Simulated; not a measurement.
ScAg, DFT, PBEsol, all-electron LAPW, scalar-relativistic, run on 1 thread of Arm Neoverse V1 on a shared host.

The cell is COD entry 1509537, as deposited and not checked against the literature; nothing was relaxed. The listed cell was then made from it by scaling, straining or moving an atom.

Command: `dft run input.yaml --threads 1 --pin off --max-ram 3072MiB --backend cpu --events-out ev --progress --plain --runs-dir out`

```yaml
crystal:
  lattice:
    - [3.37788, 0.0, 0.0]
    - [0.0, 3.37788, 0.0]
    - [0.0, 0.0, 3.412]
  atoms:
    - { symbol: Sc, position: [0.5, 0.5, 0.5] }
    - { symbol: Ag, position: [0.0, 0.0, 0.0] }
kpoints:
  mp_grid: { grid: [10, 10, 10] }
  band_path:
    path:
      - [0.0, 0.0, 0.0]
      - [0.0, 0.5, 0.0]
      - [0.5, 0.5, 0.0]
      - [0.0, 0.0, 0.0]
      - [0.0, 0.0, 0.5]
      - [0.0, 0.5, 0.5]
      - [0.5, 0.5, 0.5]
      - [0.0, 0.0, 0.5]
      - [0.0, 0.5, 0.0]
    npoints: 5
scf:
  occupations: { method: fermi_dirac, width: 0.05 }
hamiltonian:
  xc: pbesol
  pseudopotentials: { kind: all_electron, lapw: { basis_error: 0.0005 } }
output:
  forces: true
  stress: true
  eigenvalues: true
```

Problem. How large is the problem that the program sets up?

Solution. 126 irreducible k-points, 313 plane waves at Γ, 19 bands.

Problem. Estimate the wall time and the peak memory.

Solution. 26 s of wall time for 8 SCF iterations, with a peak of 0.49 GiB. Times on shared machines scatter by tens of per cent.
